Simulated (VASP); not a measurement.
The system is YB6.

```
Y B
1.0
     4.11300    0.00000    0.00000
     0.00000    4.11300    0.00000
     0.00000    0.00000    4.11300
Y B
1 6
Direct
  0.00000 0.00000 0.00000
  0.20700 0.50000 0.50000
  0.50000 0.20700 0.50000
  0.79300 0.50000 0.50000
  0.50000 0.79300 0.50000
  0.50000 0.50000 0.20700
  0.50000 0.50000 0.79300
```

| Property | Result |
| --- | --- |
| Program | VASP 6.6.1 |
| Task | relaxation of cell and atoms |
| Functional | r2SCAN |
| Dispersion | rVV10 |
| Potentials or basis | VASP PAW PBE potentials, release 64 (Y_sv, B) |
| Cutoff | 520 eV |
| k mesh | 10 × 10 × 10 |
| Occupations | gaussian, width 0.1 eV |
| Spin | no spin polarisation |

At the start: pressure -0.7 GPa; volume 9.94 Å³/atom.

Problem. How do energy, volume and symmetry change on relaxing?

Solution. Over 8 steps the energy falls by 34.5 meV/atom and the volume is 9.74 Å³/atom (-2.0 %); space group Pm-3m (No. 221, to 0.05 Å).

Step by step:
| step | energy change (eV) | largest force (eV/Å) | pressure (GPa) | volume (Å³) |
| --- | --- | --- | --- | --- |
| 1 | 0.0000 | 2.2744 | -0.68 | 69.58 |
| 2 | 1.0861 | 6.0379 | -0.43 | 69.16 |
| 3 | -0.2285 | 0.0465 | -3.21 | 69.45 |
| 4 | -0.2285 | 0.0005 | -3.17 | 69.45 |
| 5 | -0.2394 | 0.0471 | 1.16 | 67.76 |
| 6 | -0.2411 | 0.0331 | -0.03 | 68.20 |
| 7 | -0.2410 | 0.0638 | 0.08 | 68.19 |
| 8 | -0.2412 | 0.0002 | 0.01 | 68.20 |

Final structure:
```
CELL_PARAMETERS angstrom
4.08559 0.00000 0.00000
0.00000 4.08559 0.00000
0.00000 0.00000 4.08559
ATOMIC_POSITIONS crystal
Y 0.00000 0.00000 0.00000
B 0.19871 0.50000 0.50000
B 0.50000 0.19871 0.50000
B 0.80129 0.50000 0.50000
B 0.50000 0.80129 0.50000
B 0.50000 0.50000 0.19871
B 0.50000 0.50000 0.80129
```

Caveat: the PAW data sets were made with another functional, which shifts forces and pressure a little; pairwise dispersion overbinds metals, which lowers pressure and volume.

Run time: the VASP run behind this (7 atoms in its input) took 5.9 min of wall time on 8 MPI ranks of Intel Xeon 6975P-C (Granite Rapids). The command was `mpirun -np 8 vasp_std > vasp.out`. The host was shared with other jobs, which can slow a run.
